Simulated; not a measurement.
Band edges of MgSe (F-43m)

```
CELL_PARAMETERS angstrom
0.00000 2.97330 2.97330
2.97330 0.00000 2.97330
2.97330 2.97330 0.00000
ATOMIC_POSITIONS crystal
Mg 0.00000 0.00000 0.00000
Se 0.25000 0.25000 0.25000
```

Conventional cell: a = 5.947 Å, b = 5.947 Å, c = 5.947 Å, α = 90.00°, β = 90.00°, γ = 90.00°. Mg (atom 1) has 4 Se at 2.57 Å as nearest neighbours. Around Se (atom 2) lie 4 Mg at 2.57 Å.

Level of theory, where no other is named: r²SCAN, all-electron LAPW, scalar-relativistic. k mesh 8×8×8, fixed occupations, basis error target 1 meV/atom. The cell was relaxed by PAW under this functional. The structure is one entry of a database and needn't be the stable phase.

Extrema are searched on a 12×12×12 mesh and refined by Newton steps; masses come from band slopes 0.005 Å⁻¹ away, 1/m* = (1/ħ²) d²E/dk², negative for holes (the finite step makes the lightest masses up to about 3 % heavy). k is in units of the reciprocal vectors.

Where are the band edges, and is the gap direct?

The valence maximum lies at Gamma (0.000, 0.000, 0.000) and the conduction minimum at Gamma (0.000, 0.000, 0.000), so the generalised Kohn-Sham gap of 3.338 eV is direct. A further conduction extremum at X (0.000, -0.500, -0.500) lies 0.553 eV from the edge (3 equivalent points).

What are the electron masses at the edge?

The principal masses are 0.213, 0.213, 0.213 mₑ. One valley has a density-of-states mass (m₁m₂m₃)^(1/3) = 0.213; the direction-averaged conductivity mass 3/Σ(1/mᵢ) is 0.213 mₑ.

Several bands lie at or near the hole edge, or its surface isn't an ellipsoid. What are the masses by direction?

| direction | branch from the edge | its level at the point (eV from the edge) | m*/mₑ |
| --- | --- | --- | --- |
| 100 | 1 | 0.000 | -1.22 |
| 100 | 2 | 0.000 | -1.22 |
| 100 | 3 | 0.000 | -0.272 |
| 110 | 1 | 0.000 | -13.5 |
| 110 | 2 | 0.000 | -1.22 |
| 110 | 3 | 0.000 | -0.226 |
| 111 | 1 | 0.000 | -3.09 |
| 111 | 2 | 0.000 | -3.09 |
| 111 | 3 | 0.000 | -0.214 |
| 11-2 | 1 | 0.000 | -3.41 |
| 11-2 | 2 | 0.000 | -1.75 |
| 11-2 | 3 | 0.000 | -0.224 |

Along the Cartesian direction 100 the conduction slope is 0.1786 eV·Å one step out. What is it four steps out, and what does that say?

0.7119 eV·Å, 3.985 times the first; a parabola would give 4, so the band is nearly parabolic here.

What electronic dielectric constant and refractive index follow from the same bands (independent particles)?

ε∞ = (4.46, 4.46, 4.46), so n ≈ √ε∞ = 2.11 (mean over directions) well under the gap and the normal reflectivity is ((n − 1)/(n + 1))² = 0.128. With the conductivity mass, a hydrogenic donor screened by ε∞ alone would bind by 13.6 eV × m*/ε∞² = 150 meV; static screening by the ions makes it shallower. Local fields, left out here, lower ε∞ by several per cent.

Cells strained by ±0.5 % (all lengths, zz alone, equal engineering shears γ in yz, zx, xy; ions relaxed) give deformation potentials. How do the edge levels move, in eV per unit strain against the centre of the top valence set?

| point | k | side | bands | level (eV) | d/dlnV | d/dε_zz | d/dγ | split/ε_zz | split/γ |
| --- | --- | --- | --- | --- | --- | --- | --- | --- | --- |
| Gamma | 0.00 0.00 0.00 | valence | 3 | 0.000 | 0.00 | 0.00 | 0.00* | 2.82 | 9.25 |
| Gamma | 0.00 0.00 0.00 | conduction | 1 | 3.338 | -4.68 | -4.68 | 0.00* | – | – |
| X | 0.00 -0.50 -0.50 | valence | 2 | -1.115 | 1.35 | -0.27 | 0.00* | 0.47 | 8.78 |
| X | 0.00 -0.50 -0.50 | conduction | 1 | 3.891 | 0.78 | -0.01 | 0.00* | – | – |
| X | -0.50 -0.50 0.00 | valence | 2 | -1.115 | 1.35 | 4.58 | 0.00* | 0.00 | 8.78 |
| X | -0.50 -0.50 0.00 | conduction | 1 | 3.891 | 0.78 | 2.36 | 0.00* | – | – |
| L | 0.00 0.50 0.00 | valence | 2 | -0.366 | 0.38 | 0.38 | -1.69 | 5.25 | 5.14 |
| L | 0.00 0.50 0.00 | conduction | 1 | 4.927 | -3.49 | -3.49 | -2.33 | – | – |
| L | 0.50 0.50 0.50 | valence | 2 | -0.366 | 0.38 | 0.38 | 5.06 | 5.25 | 0.00 |
| L | 0.50 0.50 0.50 | conduction | 1 | 4.927 | -3.49 | -3.49 | 7.00 | – | – |

For the triplet at Γ the single level moves against the pair by 3bε_zz and by 3√3 d (γ/2), so b = -0.94 eV and d = -3.56 eV.

Sets with another level within 0.15 eV are left out, since it mixes in under strain; the reference set stays in any case. Entries marked * vanish by symmetry to first order; what they show is the residue of the finite step. These cells use a basis error target of 0.5 meV/atom.

Known limits: no spin-orbit coupling on heavy atoms; semilocal gaps are low, and what follows the gap (onsets, screening, light masses) shifts with it; without spin-orbit coupling, bands that meet at the valence top are not the light and heavy holes of experiment.

Run times: 11 timed runs behind this (inputs of 2 atoms) took 12 s to 2 min of wall time each (median 29 s), on one thread of AMD EPYC 7R43 (Zen 3). Among them: r2SCAN band structure, 72 s. Launch command: `dft run input.yaml --threads 1 --pin off --max-ram 3072MiB --backend cpu --events-out ev --progress --plain --runs-dir out`. The hosts were shared with other jobs. The program was a development build.
